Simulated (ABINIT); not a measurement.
Runs of ABINIT 10.8.3 (patched build) on Li2O. The structure is cubic, space group Fm-3m (No. 225). The conventional cell has a = 4.654 Å, b = 4.654 Å, c = 4.654 Å, α = 90.00°, β = 90.00°, γ = 90.00°. O (site symmetry m-3m) is surrounded by 8 Li at 2.02 Å. Around Li (site symmetry -43m) lie 4 O at 2.02 Å. The cell comes from a database or a generator and needn't be the stable form of this composition.

| task | level | potentials or basis | k mesh | cutoff (eV) | fine-grid cutoff | dispersion computed by | mesh quality | gap on the mesh (eV) | pressure (GPa) | V0 of scaled cells (Å³/atom) | B0 (GPa) |
| --- | --- | --- | --- | --- | --- | --- | --- | --- | --- | --- | --- |
| equation of state | PBE | JTH PAW PBE v2.0 | 10 × 10 × 10 | 626 | 1224.51 eV | - | not flagged | - | - | 8.30 | 80 |
| equation of state | RPBE+D3 | JTH PAW PBE v2.0 | 10 × 10 × 10 | 626 | 1224.51 eV | simple-dftd3 1.7.0 | not flagged | - | - | (a) | 76 |
| equation of state | HCTH407 | JTH PAW PBE v2.0 | 10 × 10 × 10 | 626 | 1224.51 eV | - | not flagged | - | - | 8.71 | 71 |
| band structure | WC | JTH PAW PBE v2.0 | 10 × 10 × 10 | 626 | 1224.51 eV | - | not flagged | (b) | -3.7 | - | - |
| equation of state | PBEsol | JTH PAW PBE v2.0 | 10 × 10 × 10 | 490 | 979.61 eV | - | not flagged | - | - | 8.06 | 83 |
| single point | LDA | JTH PAW LDA v2.0 | 4 × 4 × 4 | 626 | 1224.51 eV | - | coarse | 4.75 | -8.0 | - | - |
| equation of state | revPBE | JTH PAW PBE v2.0 | 10 × 10 × 10 | 626 | 1224.51 eV | - | not flagged | - | - | 8.61 | (c) |

Alike in all rows: no spin polarisation; cell as given; smearing fermi-dirac 0.05 eV.

Q: Fill in the values left out.

A: (a) 8.09; (b) 4.80; (c) 73.

Caveats: some runs use coarse meshes; pressures at fixed basis lie under the slope of the energies (some runs); the PAW data sets were made with another functional, which shifts forces and pressure a little (some runs).

A k mesh can miss the band edges.

Wall time of the runs with 3 atoms in the input: LDA single point, 3.5 s; WC band structure, 40 s; PBEsol equation of state, 90 s; PBE equation of state, 92 s; revPBE equation of state, 94 s; RPBE+D3 equation of state, 2.1 min; HCTH407 equation of state, 2.7 min. They ran on one thread of Arm Neoverse V1. Launch command of the longest: `abinit run.abi > log 2>&1`. The times give a sense of scale, and aren't a controlled comparison. The hosts were shared, so the times are rough.
